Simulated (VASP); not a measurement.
The system is InTe.

```
Te In
1.0
     0.00000    3.08000    3.08000
     3.08000    0.00000    3.08000
     3.08000    3.08000    0.00000
Te In
1 1
Direct
  0.50000 0.50000 0.50000
  0.00000 0.00000 0.00000
```

```yaml
Program: VASP 6.6.1
Task: relaxation of cell and atoms
Functional: PBE
Dispersion: D3
Potentials_or_basis: VASP PAW PBE potentials, release 64 (Te, In_d)
Cutoff: 600 eV
k_mesh: 8 × 8 × 8
Occupations: fermi-dirac, width 0.05 eV
Spin: no spin polarisation
```

At the start: pressure 2.0 GPa; volume 29.22 Å³/atom.

Problem. How do energy, volume and symmetry change on relaxing?

Solution. Over 4 steps the energy falls by 6.6 meV/atom and the volume is 30.40 Å³/atom (+4.0 %); space group Fm-3m (No. 225, to 0.05 Å).

The path:
```tsv
step	energy change (eV)	largest force (eV/Å)	pressure (GPa)	volume (Å³)
1	0.0000	0.0000	2.04	58.44
2	-0.0117	0.0000	-0.59	61.64
3	-0.0133	0.0000	0.06	60.71
4	-0.0133	0.0000	-0.02	60.80
```

Final structure:
```cif
data_structure
_symmetry_space_group_name_H-M 'P 1'
_symmetry_Int_Tables_number 1
_cell_length_a 4.4137
_cell_length_b 4.4137
_cell_length_c 4.4137
_cell_angle_alpha 60.000
_cell_angle_beta 60.000
_cell_angle_gamma 60.000
_cell_volume 60.80
loop_
_atom_site_label
_atom_site_type_symbol
_atom_site_fract_x
_atom_site_fract_y
_atom_site_fract_z
_atom_site_occupancy
Te1 Te 0.50000 0.50000 0.50000 1
In1 In 0.00000 0.00000 0.00000 1
```

Caveat: pairwise dispersion overbinds metals, which lowers pressure and volume.

Timing: the PBE+D3 cell relaxation behind this (2 atoms in its input) took 2 min (wall time) on one MPI rank of Intel Xeon Platinum 8488C (Sapphire Rapids). Launch command: `mpirun -np 1 vasp_std > vasp.out`. The host was shared with other jobs.
